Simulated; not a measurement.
Write the native input for the program that does the following.

```yaml
Task: relaxation of cell and atoms
Functional: HSE06
Potentials_or_basis: built-in PAW
Cutoff: "420 eV (not typed: the program's choice for these potentials)"
k_mesh: 6 × 6 × 4
Occupations: fermi-dirac, width 0.05 eV
Spin: no spin polarisation
```

Crystal: CuCl.

```xyz
4
Lattice="3.9100 0.0000 0.0000 -1.9550 3.3862 0.0000 0.0000 0.0000 6.4200" Properties=species:S:1:pos:R:3 pbc="T T T"
Cu    1.9550    1.1287    3.2100
Cu    0.0000    2.2574    0.0000
Cl    1.9550    1.1287    5.6817
Cl    0.0000    2.2574    2.4717
```

These files were run (other wordings do the same):

input

```
crystal:
  lattice:
    - [3.91, 0.0, 0.0]
    - [-1.955, 3.3861593288, 0.0]
    - [0.0, 0.0, 6.42]
  atoms:
    - { symbol: Cu, position: [0.6666666667, 0.3333333333, 0.5] }
    - { symbol: Cu, position: [0.3333333333, 0.6666666667, 0.0] }
    - { symbol: Cl, position: [0.6666666667, 0.3333333333, 0.885] }
    - { symbol: Cl, position: [0.3333333333, 0.6666666667, 0.385] }
hamiltonian:
  xc: hse06
  pseudopotentials: { kind: paw }
kpoints:
  mp_grid: { grid: [6, 6, 4] }
scf:
  occupations: { method: fermi_dirac, width: 0.05 }
output:
  forces: true
  stress: true
  eigenvalues: true
  write_density: true
  write_potential: true
  elf: true
  volumetric_format: npy
relax:
  f_tol: 0.01
  max_steps: 40
  cell: { stress_tol: 0.05 }
```

Results of the run:

The relaxed volume is 20.23 Å³/atom and the relaxed cell is a = 3.846 Å, b = 3.846 Å, c = 6.318 Å, α = 90.00°, β = 90.00°, γ = 120.00°. The space group after relaxing (to 0.05 Å) is P6_3mc (No. 186). The energy gained by relaxing is 8.0 meV/atom, the ionic steps are 6 and the pressure after relaxing is 0.0 GPa. The band gap on the k mesh is 2.38 eV, direct.

Caveat: the plane-wave basis is chosen anew once the cell has moved, so the energies of steps on either side of that aren't comparable; the PAW data sets come from PBE, with cores solved anew for the run's functional, which leaves a small shift of forces and pressure.

Wall time 120 s on 1 × NVIDIA H100 80GB HBM3 with 2 threads of AMD EPYC 7R13 Processor (Zen 3), on a shared host, peak memory 3.2 GiB.
